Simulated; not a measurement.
MgSe:

```
Se Mg
1.0
     0.00000    2.72550    2.72550
     2.72550    0.00000    2.72550
     2.72550    2.72550    0.00000
Se Mg
1 1
Direct
  0.50000 0.50000 0.50000
  0.00000 0.00000 0.00000
```

Program: an electronic-structure code. Alike in all runs: task band structure; potentials or basis built-in PAW; cell as given.

Task: Order these runs on this cell by their band gap on the k mesh, lowest first.
A. level PBE; spin SOC, no magnetisation; k mesh 6 × 6 × 6; cutoff (eV) 420; smearing fermi-dirac 0.05 eV; points for each segment of the path 14; mesh quality not flagged
B. level r2SCAN0; spin off; k mesh 4 × 4 × 4; cutoff (eV) 500; smearing fermi-dirac 0.05 eV; points for each segment of the path 4; mesh quality coarse
C. level HF; spin off; k mesh 4 × 4 × 4; cutoff (eV) 420; smearing fermi-dirac 0.05 eV; points for each segment of the path 4; mesh quality coarse
D. level RPBE; spin off; k mesh 8 × 8 × 8; cutoff (eV) 420; smearing fermi-dirac 0.05 eV; points for each segment of the path 14; mesh quality not flagged
E. level PBE0; spin off; k mesh 6 × 6 × 6; cutoff (eV) 420; smearing fixed; level pbe0; run kind scf; mesh quality not flagged

Result: A (1.68 eV), D (1.96 eV), E (3.37 eV), B (3.83 eV), C (8.73 eV).

Caveats: some runs use coarse meshes.

A k mesh can miss the band edges.

Not every run made on this cell is shown here.

Timing: 5 timed runs behind this (inputs of 2 atoms) took 1.9 to 16 s of wall time each (median 15 s), on 2 threads of various AMD EPYC, Arm Neoverse and Intel Xeon processors, plus one NVIDIA H100 GPU for 3 of the runs. The hosts were shared with other jobs. The program was a development build.
